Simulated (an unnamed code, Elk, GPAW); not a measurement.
Equation of state of Pb under PBEsol

```xyz
1
Lattice="-1.9797 1.9797 1.9797 1.9797 -1.9797 1.9797 1.9797 1.9797 -1.9797" Properties=species:S:1:pos:R:3 pbc="T T T"
Pb    0.0000    0.0000    0.0000
```

This isn't the form of Pb at room conditions, which is fcc.

The cell was scaled at fixed shape and fractions and run with the unnamed code, all-electron LAPW, scalar-relativistic; PBEsol, k mesh 9 × 9 × 9 on the cell of 1 atom, fermi-dirac occupations of 0.05 eV, no spin polarisation, no spin-orbit coupling. Energies are those that the program minimises, any entropy of the smearing included. For a metal such a mesh isn't converged to the digits shown.

| V (Å³/atom) | energy over the lowest row (meV/atom) |
| --- | --- |
| 29.1715 | 1.13 |
| 29.7922 | 0.00 |
| 30.4129 | 2.69 |
| 31.0336 | 8.73 |
| 31.6542 | ? |
| 32.2749 | 29.09 |
| 32.8956 | 42.66 |

Task: Fit the third-order Birch-Murnaghan form, give V0, B0 and B′, and predict the energy left open.

Result: With y = (V0/V)^(2/3), E = E0 + (9 V0 B0/16) [(y - 1)³ B′ + (y - 1)² (6 - 4y)]. Least squares through the rows shown give V0 = 29.6535 Å³/atom, E0 = -0.11 meV, B0 = 48.87 GPa (1 eV/Å³ = 160.218 GPa) and B′ = 5.77, with a largest miss of 0.01 meV. At V = 31.6542 the form with these constants gives 17.65 meV; the run gave 17.67 meV an atom. Other set-ups at this level, from all their volumes (Å³/atom, GPa): Elk, all-electron APW+lo, large basis: V0 29.684, B0 48.69; GPAW, PAW data sets generated for this functional: V0 29.475, B0 49.72.

The curve describes a soft metal whose resistance to compression grows quickly as the volume falls: the positive B′ reflects short-range repulsion stiffening on compression while bonding weakens on expansion. The low bulk modulus fits lead's electronic structure, in which the relativistically stabilised 6s pair contributes little to bonding and cohesion rests mainly on two 6p electrons per atom, spread over a large atomic volume.

The open energy is recovered almost exactly, but it is an interpolation between close neighbours, so it tests the smoothness of the curve more than the physical accuracy of the constants. Only one fitted volume lies below V0, which leaves B′ determined largely by the expanded side and makes extrapolation to strong compression less secure. Across the three set-ups, a smaller equilibrium volume goes with a larger bulk modulus; the GPAW offset probably reflects its data set. Uniform scaling of this one structure doesn't show whether the bcc lattice would resist shear.

Wall times: PBEsol equation of state in the unnamed code, 22 s on one thread of Arm Neoverse V2. The times give a sense of scale. The hosts were shared, and the unnamed code was a development build.
